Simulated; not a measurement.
Theory: DFT PBEsol, scalar-relativistic, plane waves, PAW.

Plane waves to 420 eV, a k mesh through Γ of 9×9×4 on the computed 5-atom cell and Gaussian smearing (0.02 eV); no spin polarisation.

Structure with the computed forces (eV/Å) in the last three columns:

```xyz
5
Lattice="3.7913 0.0000 0.0000 -1.8956 3.2834 0.0000 0.0000 0.0000 6.5968" Properties=species:S:1:pos:R:3:forces:R:3 pbc="T T T" pressure_GPa=-2.99
Y     1.8956    1.0945    4.7314   -0.0680    0.0600   -0.0610
Y     0.0000    2.1889    1.8654   -0.0660    0.0850    0.1650
S    -0.0547    0.0578    0.0420    0.2270   -0.2430   -0.3560
O     0.0000    2.1889    4.1528   -0.0410    0.0450    0.1180
O     1.8956    1.0945    2.4440   -0.0510    0.0520    0.1350
```

Stress tensor (GPa, compression positive):

```
-3.06  0.03 -0.04
 0.03 -2.94  0.10
-0.04  0.10 -2.98
```

Time and hardware: the PBEsol single point behind this (5 atoms in its input) took 36 s of wall time on one thread (processor not recorded). The program was a development build.
